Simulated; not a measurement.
**Point defect: Ag on a Ga site in GaAs**

All numbers below come from DFT PBEsol, scalar-relativistic, plane waves, PAW. Settings: 420 eV cutoff, 3×3×3 k-mesh, Gaussian smearing of 0.02 eV, collinear spin in charge -1 alone.

Host crystal, relaxed:

```cif
data_structure
_symmetry_space_group_name_H-M 'P 1'
_symmetry_Int_Tables_number 1
_cell_length_a 4.0008
_cell_length_b 4.0008
_cell_length_c 4.0008
_cell_angle_alpha 60.000
_cell_angle_beta 60.000
_cell_angle_gamma 60.000
_cell_volume 45.28
loop_
_atom_site_label
_atom_site_type_symbol
_atom_site_fract_x
_atom_site_fract_y
_atom_site_fract_z
_atom_site_occupancy
Ga1 Ga 0.00000 0.00000 0.00000 1
As1 As 0.75000 0.75000 0.75000 1
```

Supercell of 32 atoms, rows in host cell vectors: 1 1 -3; -3 1 1; 1 1 1. Atoms relax at the host's cell from a start displaced at random by 0.06 Å near the defect, so other minima may exist. The cell is small, so energies carry finite-size errors of tenths of an eV. The host's Kohn–Sham gap is 0.43 eV. Atoms are taken from and returned to the elements' standard states. Charged cells are corrected for image charges with the computed static dielectric tensor (mean 16.2) and aligned with the host's potential at far atoms (alignment terms reach 0.12 eV; the program doubts the alignment in some charges, where it is up to 0.12 eV). No band-filling term is added, and the Fermi level counts from the host's valence band top.

Starting moments were lost in some runs.

Defect: Ag on a Ga site at (0.000, 0.000, 0.000) of the host cell.

What is the formation energy of the neutral defect?

2.09 eV.

Does the neutral defect carry a moment, and how do its surroundings relax?

The neutral run had no spin polarisation, so a moment wasn't tested. The nearest neighbours before are 4 As at 2.45 Å; after relaxation the atoms near the site are 4 As at 2.50 Å; the largest move is 0.08 Å.

Charges 0, -1 were computed. Which is stable where in the gap?

Among the charges computed the stable one is -1 at the valence band top and stays so across the gap. In charge 0, -1 the cell has partly filled bands: a level of the defect may be part filled, the carrier may sit in the host's bands, or levels may cross between the k points, so transitions that involve it are doubtful. Without the alignment that the program doubts, the level (0/-1) would lie at 0.10 eV, inside the gap, so these runs don't decide whether the defect changes charge there. Levels between neighbouring charges: (0/-1) -0.02 eV.

Cost: 3 runs of about 110 core-minutes in all, on Intel Xeon Processor @ 2.70GHz (shared hosts).